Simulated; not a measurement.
**Ti₆Ge₅: computed properties**

The calculation used DFT PBE, scalar-relativistic, plane waves, PAW.

Cutoff 420 eV; k points 8×8×6 on the computed 22-atom cell (Γ-centred); Gaussian smearing, width 0.10 eV; no spin polarisation.

The structure is relaxed at this level of theory with its symmetry kept. Whether it is the stable form of this composition wasn't checked.

```cif
data_structure
_symmetry_space_group_name_H-M 'Ibam'
_symmetry_Int_Tables_number 72
_cell_length_a 7.9677
_cell_length_b 16.9723
_cell_length_c 5.2382
_cell_angle_alpha 90.000
_cell_angle_beta 90.000
_cell_angle_gamma 90.000
_cell_volume 708.36
loop_
_atom_site_label
_atom_site_type_symbol
_atom_site_symmetry_multiplicity
_atom_site_Wyckoff_symbol
_atom_site_fract_x
_atom_site_fract_y
_atom_site_fract_z
_atom_site_occupancy
Ti1 Ti 8 j 0.61259 0.35830 0.00000 1
Ti2 Ti 8 j 0.74208 0.06307 0.00000 1
Ti3 Ti 8 g 0.50000 0.19143 0.25000 1
Ge1 Ge 8 j 0.79930 0.21104 0.00000 1
Ge2 Ge 8 j 0.90215 0.43207 0.00000 1
Ge3 Ge 4 a 0.00000 0.00000 0.75000 1
```

- Space group: Ibam (No. 72)
- Volume per atom: 16.10 Å³
- Formation energy from the elements' standard states (uncorrected): -0.670 eV/atom
- Kohn–Sham band gap: none (metal)
- Density of states at the Fermi level: 24.01 states/eV per cell
- Löwdin character within 0.5 eV of the Fermi level: Ti 3d 89 %

Cost: 1 run of about 97 core-minutes, on Arm Neoverse N1 (shared hosts).